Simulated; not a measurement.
AlGaN2: the change of force along direction with displacement

All atoms of one element of a crystal moved along a line, all else fixed, by plane-wave density functional theory with PAW datasets, free energies less that of the undisturbed cell, pressure positive in compression; scalar-relativistic. The results are calculated, by an electronic-structure code.

The cell before atoms are moved (space group P-4m2, No. 115):
```
CELL_PARAMETERS angstrom
3.14090 0.00000 0.00000
0.00000 3.14090 0.00000
0.00000 0.00000 4.42380
ATOMIC_POSITIONS crystal
Al 0.50000 0.50000 0.50000
Ga 0.00000 0.00000 0.00000
N 0.50000 0.00000 0.73830
N 0.00000 0.50000 0.26170
```

Settings of every row: functional r2SCAN; dispersion none; spin none; wave cutoff 500 eV; k mesh 8x8x6; occupations cold; smearing width 0.2 eV; k shift 0x0x0; start as given; moved element Al; direction 0, -0.83032, 0.55729 Cartesian unit vector.

Limits: reference crystal is not relaxed; the cell comes from a prototype or a list of computed structures and needn't be the stable phase.

```csv
row,displacement (Å),force along direction (eV/Å summed over the moved atoms),energy change (eV a cell),pressure (GPa)
1,-0.2,2.7196,0.3049,1.639
2,-0.15,2.2163,0.1811,0.846
3,-0.1,1.6066,0.0851,0.212
4,-0.05,0.8746,0.0225,-0.213
5,0,0,0,-0.369
6,0.05,-1.0431,0.0253,-0.19
7,0.1,?,?,?
8,0.15,-3.7796,0.2582,1.478
9,0.175,-4.6348,0.3633,2.233
10,0.2,-5.574,0.4907,3.148
```

Question: what force along direction should row 7 give?

Worked fit of force along direction. Take t = displacement, in Å. The shown rows have t = -0.2, -0.15, -0.1, -0.05, 0, 0.05, 0.15, 0.175, 0.2. Least squares give force along direction = −0.0079 − 20.34524 × t − 35.267 × t² eV/Å summed over the moved atoms; a straight line predicts inner rows, each left out in turn, worse (root mean square 0.51 against 0.068 eV/Å summed over the moved atoms). The rows lie off it by 0.0691, -0.0341, -0.0674, -0.0466, 0.0079, 0.0702, 0.0736, 0.0136, -0.0864 (root mean square 0.058 eV/Å summed over the moved atoms), a smooth pattern that one more power would take up: the form is only approximate. The withheld row has t = 0.1, so the fit gives −0.0079 − 20.34524 × (0.1) − 35.267 × (0.1)² = -2.3951 eV/Å summed over the moved atoms.

The calculation gave -2.2883 eV/Å summed over the moved atoms. The fit lies 0.1068 eV/Å summed over the moved atoms (4.7 % of the value, 1.3 % of the column's range) below it; its largest miss of a shown row is 0.0864 eV/Å summed over the moved atoms.

The other values of row 7: energy change 0.1077 eV a cell; pressure 0.398 GPa.
